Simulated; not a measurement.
## Ti3C2: dependence on the functional

Method: plane-wave DFT with PAW. The atoms stay where they are, in a cell that isn't relaxed at these levels; pressure is positive in compression.

```yaml
crystal:
  lattice:
    - [3.06660, 0.00000, 0.00000]
    - [-1.53330, 2.65576, 0.00000]
    - [0.00000, 0.00000, 15.11715]
  atoms:
    - { symbol: Ti, position: [0.33333, 0.66667, 0.84388] }
    - { symbol: Ti, position: [0.66667, 0.33333, 0.34388] }
    - { symbol: Ti, position: [0.66667, 0.33333, 0.15612] }
    - { symbol: Ti, position: [0.33333, 0.66667, 0.65612] }
    - { symbol: Ti, position: [0.00000, 0.00000, 0.00000] }
    - { symbol: Ti, position: [0.00000, 0.00000, 0.50000] }
    - { symbol: C, position: [0.66667, 0.33333, 0.91410] }
    - { symbol: C, position: [0.33333, 0.66667, 0.41410] }
    - { symbol: C, position: [0.66667, 0.33333, 0.58590] }
    - { symbol: C, position: [0.33333, 0.66667, 0.08590] }
```

The occupation rule is Gaussian smearing, 0.1 eV and the spin treatment is unpolarised.

```csv
functional,mesh,cutoff (eV),gap on mesh (eV),P (GPa),largest force (eV/Å)
PBE,12×12×4,420,metal,0.7,0.039
LDA,12×12×4,420,metal,-9.7,0.475
PBEsol,12×12×4,420,metal,-4.9,0.269
r2SCAN,12×12×4,500,metal,-0.7,0.102
```

Rough cost on one shared core, as a multiple of the first run's: LDA 0.8, PBEsol 0.8, r2SCAN 1.3.

Wall time of the runs with 10 atoms in the input: LDA single point, 14 s; PBEsol single point, 14 s; PBE single point, 22 s; r2SCAN single point, 22 s. They ran on 2 threads of Intel Xeon at 2.7 GHz. Each time covers all that its run computed. The hosts were shared, so the times are rough. The program was a development build.
